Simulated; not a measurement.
A 3-atom cell of ZrO2 started from a crystallographic database, relaxed with r2SCAN in a plane-wave code. It is cubic, Fm-3m (No. 225); a = 5.089 Å in the conventional setting, 10.99 Å³ an atom. Zr is surrounded by 8 O at 2.20 Å; O is surrounded by 4 Zr at 2.20 Å.

The axes x, y and z are those of this cell:
```
Zr O
1.0
     0.00000    2.54471    2.54471
     2.54471    0.00000    2.54471
     2.54471    2.54471    0.00000
Zr O
1 2
Cartesian
  0.0000 0.0000 0.0000
  1.2724 1.2724 1.2724
  3.8171 3.8171 3.8171
```

Unstrained: The PBE gap is indirect, 3.361 eV (X to Γ), below the direct gap of 3.803 eV at X. With r2SCAN the valence top lies at X and the conduction bottom at Γ, 3.887 eV higher; the smallest vertical gap, at X, is 4.289 eV. The HSE06 gap is indirect, 4.980 eV (X to Γ), below the direct gap of 5.375 eV at X. Meshes: PBE 8×8×8, r2SCAN 8×8×8, HSE06 6×6×6. Strains are changes of length per length. After each strain the atoms were relaxed again with r2SCAN within the symmetry that the strain leaves, so tilts or polar shifts that break it weren't tested; points keep the names that they have in the unstrained zone. Spin-unpolarised throughout; all numbers are computed.

Question: One strain changed the r2SCAN stress by xx -20.59, yy -20.59, zz -0.01 GPa (compression positive) and the gap by -0.733 eV (PBE), -0.766 eV (r2SCAN), -0.787 eV (HSE06). Which kind of strain was it, and roughly how large?

Answer: Epitaxial +3.73 % in the xy plane, free normal strain -1.19 %. The pattern of the stress gives the kind; the size needs the stiffness, so it is an estimate.

Question: One strain changed the r2SCAN stress by xx -19.37, yy -3.25, zz -3.25 GPa (compression positive) and the gap by -0.432 eV (PBE), -0.451 eV (r2SCAN), -0.471 eV (HSE06). Which kind of strain was it, and roughly how large?

Answer: Uniaxial +3.71 % along x, other directions held. The pattern of the stress gives the kind; the size needs the stiffness, so it is an estimate.

The meshes of the hybrids are coarse, so their gaps aren't converged to the digits shown.

Wall time of the runs with 3 atoms in the input: PBE single point (3 runs), 0.4 to 1.6 s each; r2SCAN single point (3 runs), 0.73 to 3.5 s each; HSE06 single point (3 runs), 16 to 49 s each. They ran on 4 threads of Arm Neoverse N1 or Intel Xeon Platinum 8488C (Sapphire Rapids). Launch command of the longest: `dft run input.yaml --threads 4 --pin off --max-ram 3686MiB --backend cpu --events-out ev --progress --plain --runs-dir out`. The times give a sense of scale, and aren't a controlled comparison. The hosts were shared with other jobs. The program was a development build.
